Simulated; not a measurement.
CaZn2P2 (space group P-3m1) relaxed with several functionals (plane waves to 420 eV, scalar-relativistic PAW, no spin-orbit coupling, symmetry kept). The database cell has 19.31 Å³/atom; its temperature or method isn't stated, so the comparison with it is no error of the functional. No moments.

| functional | conventional cell | V (Å³/atom) | against the database cell (%) | gap on mesh (eV) | largest moment (μB) |
| --- | --- | --- | --- | --- | --- |
| PBE | a = 4.042 Å, b = 4.042 Å, c = 6.838 Å, α = 90.00°, β = 90.00°, γ = 120.00° | 19.34 | 0.2 | 0.87 | 0.00 |
| PBEsol | a = 3.984 Å, b = 3.984 Å, c = 6.729 Å, α = 90.00°, β = 90.00°, γ = 120.00° | 18.49 | -4.2 | 0.72 | 0.00 |
| PBE+D3(BJ) | a = 3.985 Å, b = 3.985 Å, c = 6.711 Å, α = 90.00°, β = 90.00°, γ = 120.00° | 18.46 | -4.4 | 0.83 | 0.00 |

Timing: 3 of the runs behind this (inputs of 5 atoms) needed 2.3 to 2.7 min of wall time each, on one thread of Intel Xeon at 2.5 GHz (Skylake/Cascade Lake). The hosts were shared, and the program was a development build.
